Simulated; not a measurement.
# HfS3 (P2_1/m): notebook

Runs on HfS3. Level: PBEsol. Tasks: single point, equation of state.

All numbers are computed with an electronic-structure code; they aren't measurements. Logs are shortened: lines on timing, memory, paths and dates and some standing lists are left out, and cuts for length are marked.

## Step 1: Starting point

Symmetry: P2_1/m, No. 11, monoclinic system. Conventional cell: a = 5.134 Å, b = 3.599 Å, c = 9.169 Å, α = 90.00°, β = 97.56°, γ = 90.00°. Around Hf (site symmetry m) lie 8 S at 2.58 to 2.72 Å. S (site symmetry m) has 1 S at 2.07 Å as nearest neighbours. S (site symmetry m) has 4 Hf at 2.58 to 2.72 Å as nearest neighbours. Around S (site symmetry m) lie 1 S at 2.07 Å.

The cell is a database's computed one.

## Step 2: Single point, PBEsol, 19.73 Å³/atom (volume scaled by 0.94)

input.yaml reads:

```yaml
crystal:
  lattice:
    - [5.0292063594, 0.0, 0.0]
    - [0.0, 3.5254172141, 0.0]
    - [-1.1812652011, 0.0, 8.9039028753]
  atoms:
    - { symbol: Hf, position: [0.71441515, 0.25, 0.34864046] }
    - { symbol: Hf, position: [0.28558485, 0.75, 0.65135954] }
    - { symbol: S, position: [0.47284278, 0.75, 0.17804855] }
    - { symbol: S, position: [0.52715722, 0.25, 0.82195145] }
    - { symbol: S, position: [0.76229764, 0.75, 0.55190101] }
    - { symbol: S, position: [0.23770236, 0.25, 0.44809899] }
    - { symbol: S, position: [0.12427096, 0.25, 0.82181522] }
    - { symbol: S, position: [0.87572904, 0.75, 0.17818478] }
hamiltonian:
  xc: pbesol
  pseudopotentials: { kind: paw }
kpoints:
  mp_grid: { grid: [5, 7, 3] }
scf:
  occupations: { method: fermi_dirac, width: 0.05 }
output:
  forces: true
  stress: true
  eigenvalues: true
```

Potentials or basis: built-in PAW.

Command:

```console
$ dft run input.yaml --threads 4 --pin off --max-ram 11264MiB --backend cpu --events-out ev --progress --plain --runs-dir out
```

The program printed:

```text
Warning: RAYON_NUM_THREADS=4 ignored (pool sized by the plan → 4); use --threads N
Engine: dft, x86_64-unknown-linux-gnu
Pseudopotentials: kind: paw
Pseudopotential: Hf, paw, valence charge 26, recommended cutoff 420 eV (normal), Hf.paw
Pseudopotential: S, paw, valence charge 6, recommended cutoff 420 eV (normal), S.paw
Functional definition: PBEsol
  exchange = pbesol_x
  correlation = pbesol_c
Crystal: 8 atoms, lattice volume = 157.867 Å³
Basis set: ecut = 420 eV, 3073 PW (Γ), exchange–correlation on 72×48×128 points (8 copies of the dense FFT grid, shifted against one another)
Bands: 53, of which v1, the nominal top of the filled ones, is band 44 counted from 1 (43 counted from 0)
Symmetry: 4 space group operations
Space group: P21/m (ITA 11), of the structure as read, at distance tolerance 5.4e-5 Å
k-points: 32 of 105
Non-local potential: Hf, projectors of the file, l = 0: 3, l = 1: 2, l = 2: 2, l = 3: 3
Non-local potential: S, projectors of the file, l = 0: 2, l = 1: 2, l = 2: 2
PAW form: soft (Blöchl's): semilocal exchange-correlation on the pseudo side does not see the compensation charge
PAW frozen core: Hf, regenerated for the run's functional, and the local potential with it (the file was generated under x = pbe(κ = 0.804, μ = 0.2195149727645171), c = pbe(β = 0.06672455060314922))
PAW frozen core: S, regenerated for the run's functional, and the local potential with it (the file was generated under x = pbe(κ = 0.804, μ = 0.2195149727645171), c = pbe(β = 0.06672455060314922))
PAW one-centre angular grid: Hf, 590 points (default); XC on 64 Gauss nodes
PAW one-centre angular grid: S, 110 points (default); XC on 64 Gauss nodes
Initial density: superposition of atomic densities (neutral atoms: chi_scale 0, normalization atom), corrected by the library's trained network
Initial wavefunctions: pseudopotential atomic-orbital guess
Functional: x = pbesol(κ = 0.804, μ = 0.12345679012345678), c = pbesol(β = 0.046)
SCF iter   1: F=—  HF=-36515.313962 eV  |F-HF|=—  |Δ(HF+E_count)|=         —  Δρ=6.47e-3  dr2=1.57e-1  ethr=1.77e-3  ⟨swp⟩=6.2  Hψ=6828  notcnv=0  defer=3
preconditioner: auto → Resta (q_TF=auto, 2.475 Å⁻¹)  ε∞=5.7  [insulator: Δε(μ)=0.796 eV  Ē_g=11.586 eV  σ=0.050 eV  W_gap=1.00  n_scr=40 (ndim 8)  ℏωp=25.1 eV  f_vac=0.056  D(μ)=0.00/eV (n_scr^D=0)  ε∞_Penn≈5.7]
SCF iter   2: F=—  HF=-36515.289280 eV  |F-HF|=—  |Δ(HF+E_count)|=   2.47e-2  Δρ=2.52e-3  dr2=1.16e-2  ethr=1.78e-4  ⟨swp⟩=2.7  Hψ=2267  notcnv=0  defer=82
SCF iter   3: F=—  HF=-36515.289529 eV  |F-HF|=—  |Δ(HF+E_count)|=   2.49e-4  Δρ=1.01e-3  dr2=1.72e-3  ethr=1.32e-5  ⟨swp⟩=2.0  Hψ=2631  notcnv=0  defer=50
automatic band count: iteration 3 solves 52 bands in place of 53: the levels show a gap, and the empty bands left out lie too high to hold charge; the band table lists the bands solved (type scf.n_extra_bands for more)
SCF iter   4: F=—  HF=-36515.289768 eV  |F-HF|=—  |Δ(HF+E_count)|=   2.39e-4  Δρ=4.54e-4  dr2=4.06e-4  ethr=1.95e-6  ⟨swp⟩=2.0  Hψ=3022  notcnv=0  defer=50
SCF iter   5: F=—  HF=-36515.289569 eV  |F-HF|=—  |Δ(HF+E_count)|=   1.98e-4  Δρ=1.42e-4  dr2=3.43e-5  ethr=4.61e-7  ⟨swp⟩=2.0  Hψ=3022  notcnv=0  defer=50
SCF iter   6: F=—  HF=-36515.289694 eV  |F-HF|=—  |Δ(HF+E_count)|=   1.25e-4  Δρ=3.25e-5  dr2=2.84e-6  ethr=3.90e-8  ⟨swp⟩=2.0  Hψ=3032  notcnv=0  defer=50
SCF iter   7: F=—  HF=-36515.289695 eV  |F-HF|=—  |Δ(HF+E_count)|=   9.12e-7  Δρ=9.10e-6  dr2=2.58e-7  ethr=3.23e-9  ⟨swp⟩=2.0  Hψ=2640  notcnv=0  defer=50
SCF iter   8: F=-36515.289695 eV  HF=-36515.289695 eV  |F-HF|=1.11e-9  |Δ(HF+E_count)|=   1.79e-7  Δρ=3.41e-6  dr2=3.55e-8  ethr=1.14e-10  ⟨swp⟩=8.4  Hψ=6780  notcnv=0
SCF 1 converged in 8 iterations: F = -36515.289695 eV  dr2 = 3.55e-8
SCF converged after 8 iterations
Free energy (F): -36515.289695 eV
Harris-Foulkes:  -36515.289695 eV  (|F-HF|=1.11e-9)
Internal energy: -36515.289684 eV  (E = F + TS)
E sigma→0 (E₀):  -36515.289690 eV
Entropy (-TS):   -0.000012 eV (-0.001 meV/atom)
Fermi energy:    10.092173 eV
--- Per-component energies (eV) ---
  E_band       = -325.770966
  E_kinetic    = 1496.760291
  E_local      = -17961.364384  (includes V_loc(G=0)·N_el)
  E_nonlocal   = -2303.175819
  E_hartree    = 8345.695987
  E_xc         = -1176.496083
  E_vxc        = -1062.038816  (∫ρ·V_xc dr)
  E_paw        = -17118.614039  (= ΣΔE_a)
  E_vpaw       = 2812.656425  (= ΣTr[D̂ρ^β])
  E_aug_tail   = 0.000007  (compensation charges beyond the density's cutoff)
  E_ewald      = -7800.969523
  E_core_change = 2.873879  (= ΣΔE_core)
  E_smearing   = -0.000012  (= −TS)
  E_closure    = -0.000000  (closes the sum)
  Σ components = -36515.289695   (vs F -36515.289695, Δ=0.00e0)
--- Forces (eV/Å), atoms counted from 1 ---
  atom   1  Hf     0.00199545     0.00000000     0.12507305
  atom   2  Hf    -0.00199545    -0.00000000    -0.12507305
  atom   3  S     -1.22938190    -0.00000000    -0.38918747
  atom   4  S      1.22938190     0.00000000     0.38918747
  atom   5  S     -0.00486909     0.00000000     0.50883777
  atom   6  S      0.00486909    -0.00000000    -0.50883777
  atom   7  S     -1.23398966     0.00000000     0.37557015
  atom   8  S      1.23398966    -0.00000000    -0.37557015
  max |Σ_I F_I| component: 5.55e-17 eV/Å
--- Stress (GPa, compression-positive) ---
        6.003554       0.000000       0.030450
        0.000000       4.818845       0.000000
        0.030450       0.000000       4.577974
  P = ⅓ Tr σ = 5.1335 GPa (51.335 kbar)
--- Band table (eV; the first three rows and the last of 32) ---
  k-point 0: bands = ["-51.8102", "-51.8090", "-20.6713", "-20.6332", "-20.5262", "-20.5163", "-20.4466", "-20.4199", "-6.0405", "-5.7410", "-3.3667", "-2.1525", "-1.8033", "-1.8008", "-1.7914", "-1.7811", "-1.7708", "-1.7668", "-1.7555", "-1.7555", "-1.7511", "-1.7461", "-1.7410", "-1.7212", "-1.7193", "-1.5323", "-0.4487", "-0.4315", "3.3766", "3.6848", "4.4119", "4.7167", "4.8464", "5.8140", "5.9789", "7.0075", "7.4478", "8.4532", "8.9540", "9.1014", "9.1227", "9.2850", "9.4936", "9.6082", "10.5847", "11.2908", "13.4970", "13.5351", "13.8162", "14.1619", "14.3571", "14.4026"]
  k-point 1: bands = ["-51.8102", "-51.8090", "-20.6713", "-20.6333", "-20.5262", "-20.5163", "-20.4466", "-20.4199", "-5.9725", "-5.8229", "-3.3449", "-2.1525", "-1.8033", "-1.8008", "-1.7931", "-1.7765", "-1.7710", "-1.7666", "-1.7556", "-1.7554", "-1.7511", "-1.7461", "-1.7408", "-1.7212", "-1.7193", "-1.5333", "-0.4529", "-0.4274", "3.4519", "3.6759", "3.8982", "4.7201", "5.4189", "5.8417", "5.9389", "7.1486", "7.4839", "8.1246", "8.8569", "9.1292", "9.1983", "9.2771", "9.4525", "9.5854", "10.5032", "11.3778", "13.4811", "13.5482", "13.8466", "14.0191", "14.2713", "14.4077"]
  k-point 2: bands = ["-51.8091", "-51.8080", "-20.6612", "-20.6297", "-20.5651", "-20.5593", "-20.4411", "-20.4170", "-5.9240", "-5.6729", "-3.3009", "-2.1455", "-1.8017", "-1.8007", "-1.7911", "-1.7826", "-1.7764", "-1.7740", "-1.7568", "-1.7550", "-1.7458", "-1.7421", "-1.7407", "-1.7236", "-1.7228", "-1.5269", "-0.3951", "-0.3803", "3.5221", "3.6463", "4.5857", "4.8258", "4.8723", "5.5967", "5.8757", "6.7875", "6.9296", "8.3915", "8.5687", "8.6013", "8.8189", "8.9513", "9.1341", "9.3052", "11.3754", "11.9089", "13.4807", "13.6251", "13.9463", "14.0437", "14.1180", "14.1346"]
  k-point 31: bands = ["-51.8043", "-51.8043", "-20.7322", "-20.7311", "-20.6111", "-20.6079", "-20.4177", "-20.4158", "-5.3209", "-5.2889", "-2.3860", "-2.2694", "-1.8406", "-1.8378", "-1.7945", "-1.7943", "-1.7856", "-1.7838", "-1.7526", "-1.7526", "-1.7414", "-1.7396", "-1.7292", "-1.7290", "-1.6635", "-1.6222", "-0.9907", "-0.9704", "3.7747", "3.9626", "5.2072", "5.3003", "5.9200", "6.0508", "6.0954", "6.1876", "6.3523", "6.4349", "7.5102", "7.6159", "7.8439", "8.0770", "8.4921", "8.5459", "11.6956", "11.8027", "12.9579", "13.3043", "13.5657", "13.7398", "14.0750", "14.4337"]
```

It took 3.4 s on 4 threads of Intel Xeon 6975P-C (Granite Rapids), shared host; peak memory 0.66 GiB.

Results:

```
Free energy            : -36515.2897 eV
Pressure               : 5.1 GPa
Largest force          : 1.290 eV/Å
Band gap on the k mesh : 0.87 eV, indirect (least direct gap 0.92 eV)
```

Caveat: odd divisions of the mesh miss points on the zone boundary, where band edges often lie, so the gap on the mesh can be too wide; spin-orbit coupling is left out, which moves the levels of the heavy elements; this functional lacks dispersion, which binds the layers, so the pressure and a relaxed spacing across them are unreliable; the PAW data sets come from PBE, with cores solved anew for the run's functional, which leaves a small shift of forces and pressure; forces of over 1 eV/Å show positions far from the minimum, so gaps and moduli don't describe the material at rest.

## Step 3: Single point, PBEsol, 20.15 Å³/atom (volume scaled by 0.96)

Edit input.yaml of step 2 so:

```diff
@@ -2,5 +2,5 @@
   lattice:
-    - [5.0292063594, 0.0, 0.0]
-    - [0.0, 3.5254172141, 0.0]
-    - [-1.1812652011, 0.0, 8.9039028753]
+    - [5.0646244726, 0.0, 0.0]
+    - [0.0, 3.5502449139, 0.0]
+    - [-1.1895842442, 0.0, 8.9666084826]
   atoms:
```

Potentials or basis: built-in PAW.

Command:

```console
$ dft run input.yaml --threads 4 --pin off --max-ram 11264MiB --backend cpu --events-out ev --progress --plain --runs-dir out
```

Wall time 2.6 s (4 threads of Intel Xeon 6975P-C (Granite Rapids), shared host); peak memory 0.68 GiB.

The run converged. Its results:

- Free energy: -36515.3712 eV
- Pressure: 2.7 GPa
- Largest force: 0.933 eV/Å
- Band gap on the k mesh: 0.91 eV, indirect (least direct gap 0.96 eV)

Caveat: odd divisions of the mesh miss points on the zone boundary, where band edges often lie, so the gap on the mesh can be too wide; spin-orbit coupling is left out, which moves the levels of the heavy elements; this functional lacks dispersion, which binds the layers, so the pressure and a relaxed spacing across them are unreliable; the PAW data sets come from PBE, with cores solved anew for the run's functional, which leaves a small shift of forces and pressure.

## Step 4: Single point, PBEsol, 20.57 Å³/atom (volume scaled by 0.98)

Edit input.yaml of step 3 so:

```diff
@@ -2,5 +2,5 @@
   lattice:
-    - [5.0646244726, 0.0, 0.0]
-    - [0.0, 3.5502449139, 0.0]
-    - [-1.1895842442, 0.0, 8.9666084826]
+    - [5.099554021, 0.0, 0.0]
+    - [0.0, 3.5747301353, 0.0]
+    - [-1.1977885327, 0.0, 9.028449116]
   atoms:
```

Command:

```console
$ dft run input.yaml --threads 4 --pin off --max-ram 11264MiB --backend cpu --events-out ev --progress --plain --runs-dir out
```

It took 2.7 s on 4 threads of Intel Xeon 6975P-C (Granite Rapids), shared host; peak memory 0.65 GiB.

Results (log left out):

* Free energy: -36515.4037 eV
* Pressure: 0.5 GPa
* Largest force: 0.611 eV/Å
* Band gap on the k mesh: 0.96 eV, indirect (least direct gap 1.00 eV)

Caveat: odd divisions of the mesh miss points on the zone boundary, where band edges often lie, so the gap on the mesh can be too wide; spin-orbit coupling is left out, which moves the levels of the heavy elements; this functional lacks dispersion, which binds the layers, so the pressure and a relaxed spacing across them are unreliable; the PAW data sets come from PBE, with cores solved anew for the run's functional, which leaves a small shift of forces and pressure.

## Step 5: Single point, PBEsol, 20.99 Å³/atom

Edit input.yaml of step 4 so:

```diff
@@ -2,5 +2,5 @@
   lattice:
-    - [5.099554021, 0.0, 0.0]
-    - [0.0, 3.5747301353, 0.0]
-    - [-1.1977885327, 0.0, 9.028449116]
+    - [5.1340115123, 0.0, 0.0]
+    - [0.0, 3.59888445, 0.0]
+    - [-1.205881944, 0.0, 9.0894540011]
   atoms:
@@ -25 +25,5 @@
   eigenvalues: true
+  write_density: true
+  write_potential: true
+  elf: true
+  volumetric_format: npy
```

Command:

```console
$ dft run input.yaml --threads 4 --pin off --max-ram 11264MiB --backend cpu --events-out ev --progress --plain --runs-dir out
```

Run time: 4 s. Hardware: 4 threads of Intel Xeon 6975P-C (Granite Rapids), shared host; peak memory 0.67 GiB.

Results (log left out):

```yaml
Free_energy: -36515.3922 eV
Pressure: -1.5 GPa
Largest_force: 0.344 eV/Å
Band_gap_on_the_k_mesh: 1.00 eV, indirect (least direct gap 1.04 eV)
```

Caveat: odd divisions of the mesh miss points on the zone boundary, where band edges often lie, so the gap on the mesh can be too wide; spin-orbit coupling is left out, which moves the levels of the heavy elements; this functional lacks dispersion, which binds the layers, so the pressure and a relaxed spacing across them are unreliable; the PAW data sets come from PBE, with cores solved anew for the run's functional, which leaves a small shift of forces and pressure.

## Step 6: Single point, PBEsol, 21.41 Å³/atom (volume scaled by 1.02)

Edit input.yaml of step 5 so:

```diff
@@ -2,5 +2,5 @@
   lattice:
-    - [5.1340115123, 0.0, 0.0]
-    - [0.0, 3.59888445, 0.0]
-    - [-1.205881944, 0.0, 9.0894540011]
+    - [5.1680125794, 0.0, 0.0]
+    - [0.0, 3.6227188165, 0.0]
+    - [-1.2138681499, 0.0, 9.149650815]
   atoms:
@@ -25,5 +25 @@
   eigenvalues: true
-  write_density: true
-  write_potential: true
-  elf: true
-  volumetric_format: npy
```

Potentials or basis: built-in PAW.

Command:

```console
$ dft run input.yaml --threads 4 --pin off --max-ram 11264MiB --backend cpu --events-out ev --progress --plain --runs-dir out
```

It took 2.9 s on 4 threads of Intel Xeon 6975P-C (Granite Rapids), shared host; peak memory 0.68 GiB.

It converged, with:

- Free energy: -36515.3411 eV
- Pressure: -3.3 GPa
- Largest force: 0.248 eV/Å
- Band gap on the k mesh: 1.04 eV, indirect (least direct gap 1.07 eV)

Caveat: odd divisions of the mesh miss points on the zone boundary, where band edges often lie, so the gap on the mesh can be too wide; spin-orbit coupling is left out, which moves the levels of the heavy elements; this functional lacks dispersion, which binds the layers, so the pressure and a relaxed spacing across them are unreliable; the PAW data sets come from PBE, with cores solved anew for the run's functional, which leaves a small shift of forces and pressure.

## Step 7: Single point, PBEsol, 21.83 Å³/atom (volume scaled by 1.04)

Edit input.yaml of step 6 so:

```diff
@@ -2,5 +2,5 @@
   lattice:
-    - [5.1680125794, 0.0, 0.0]
-    - [0.0, 3.6227188165, 0.0]
-    - [-1.2138681499, 0.0, 9.149650815]
+    - [5.201572043, 0.0, 0.0]
+    - [0.0, 3.6462436238, 0.0]
+    - [-1.2217506315, 0.0, 9.2090657968]
   atoms:
```

Command:

```console
$ dft run input.yaml --threads 4 --pin off --max-ram 11264MiB --backend cpu --events-out ev --progress --plain --runs-dir out
```

It took 2.8 s on 4 threads of Intel Xeon 6975P-C (Granite Rapids), shared host; peak memory 0.7 GiB.

The run converged. Its results:

```
Free energy            : -36515.2542 eV
Pressure               : -4.9 GPa
Largest force          : 0.407 eV/Å
Band gap on the k mesh : 1.07 eV, indirect (least direct gap 1.10 eV)
```

Caveat: odd divisions of the mesh miss points on the zone boundary, where band edges often lie, so the gap on the mesh can be too wide; spin-orbit coupling is left out, which moves the levels of the heavy elements; this functional lacks dispersion, which binds the layers, so the pressure and a relaxed spacing across them are unreliable; the PAW data sets come from PBE, with cores solved anew for the run's functional, which leaves a small shift of forces and pressure.

## Step 8: Single point, PBEsol, 22.25 Å³/atom (volume scaled by 1.06)

Edit input.yaml of step 7 so:

```diff
@@ -2,5 +2,5 @@
   lattice:
-    - [5.201572043, 0.0, 0.0]
-    - [0.0, 3.6462436238, 0.0]
-    - [-1.2217506315, 0.0, 9.2090657968]
+    - [5.2347039684, 0.0, 0.0]
+    - [0.0, 3.6694687316, 0.0]
+    - [-1.2295326924, 0.0, 9.2677238483]
   atoms:
```

Command:

```console
$ dft run input.yaml --threads 4 --pin off --max-ram 11264MiB --backend cpu --events-out ev --progress --plain --runs-dir out
```

Wall time 3 s (4 threads of Intel Xeon 6975P-C (Granite Rapids), shared host); peak memory 0.7 GiB.

Results (log left out):

```yaml
Free_energy: -36515.1351 eV
Pressure: -6.4 GPa
Largest_force: 0.633 eV/Å
Band_gap_on_the_k_mesh: 1.10 eV, indirect (least direct gap 1.13 eV)
```

Caveat: odd divisions of the mesh miss points on the zone boundary, where band edges often lie, so the gap on the mesh can be too wide; spin-orbit coupling is left out, which moves the levels of the heavy elements; this functional lacks dispersion, which binds the layers, so the pressure and a relaxed spacing across them are unreliable; the PAW data sets come from PBE, with cores solved anew for the run's functional, which leaves a small shift of forces and pressure.

## Step 9: Equation of state, PBEsol

Potentials or basis: built-in PAW.

This step only gathers the single runs of the series.

Results:

- Equilibrium volume: 20.67 Å³/atom
- Bulk modulus at fixed shape and positions: 101 GPa
- Pressure derivative of the bulk modulus: 4.1

Energy against volume, from the lowest point:
```tsv
volume (Å³/atom)	energy (meV/atom)
19.733	14.25
20.153	4.07
20.573	0.00
20.993	1.43
21.413	7.83
21.833	18.69
22.252	33.58
```

Caveat: the cell was scaled at fixed shape and fractional positions, which overstates the stiffness of a crystal with free parameters, most of all of layers and chains; this functional lacks dispersion, which binds the layers, so the pressure and a relaxed spacing across them are unreliable. Spin-orbit coupling is left out, which matters for the levels of Hf.
